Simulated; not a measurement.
**HgS: distorted cells**

Computed with DFT PBE, scalar-relativistic, plane waves, PAW.

Settings: cutoff 420 eV, Γ-centred mesh 12×12×12 on the computed 2-atom cell, Gaussian smearing of 0.10 eV; no spin polarisation.

Reference cell:

```
Hg S
1.0
     0.00000    2.92900    2.92900
     2.92900    0.00000    2.92900
     2.92900    2.92900    0.00000
Hg S
1 1
Direct
  0.00000 0.00000 0.00000
  0.75000 0.75000 0.75000
```

Each variant moves atoms of this cell by the vectors given, if any (Å), and then applies a symmetric strain (tensor components, Cartesian axes). The reference cell isn't relaxed at this level. Energies are per atom at zero smearing, counted from the lowest variant. Pressure is positive in compression.

1. strain (xx yy zz yz xz xy, %) 2.27 -0.96 1.81 1.05 -0.12 1.38; moves: Hg1 (-0.006, -0.031, 0.051); S2 (0.006, 0.031, -0.051)
2. strain (xx yy zz yz xz xy, %) -3.10 -3.10 -3.10 0.00 0.00 0.00
3. no strain; moves: Hg1 (0.045, 0.000, 0.000)
4. strain (xx yy zz yz xz xy, %) 2.37 2.37 2.37 0.00 0.00 0.00
5. strain (xx yy zz yz xz xy, %) 0.81 0.81 0.81 0.00 0.00 0.00
6. strain (xx yy zz yz xz xy, %) -0.45 -0.45 -0.45 0.00 0.00 0.00
7. strain (xx yy zz yz xz xy, %) 3.48 3.48 3.48 0.00 0.00 0.00
8. no strain; moves: S2 (0.053, -0.122, -0.181)

```csv
result,ΔE (meV/atom),P (GPa),largest force (eV/Å),gap on mesh (eV)
A,76.1,5.39,1.23,0.17
B,30.1,4.99,0.00,0
C,130.0,12.14,0.00,0
D,22.2,4.06,0.15,0
E,4.9,-1.61,0.00,0
F,29.3,2.70,0.55,0.10
G,0.0,-0.13,0.00,0
H,8.3,2.44,0.00,0
```

Which variant gave which result?

A is 8, B is 6, C is 2, D is 3, E is 7, F is 1, G is 4, H is 5.

Spin-orbit coupling is left out, which matters for the bands of heavy elements.

This zinc-blende form isn't the usual stable structure of the compound.

Time and hardware: 8 timed runs behind this (PBE single point; inputs of 2 atoms) needed 2 to 25 s of wall time each (median 2.2 s), on one thread (processor not recorded). The program was a development build.
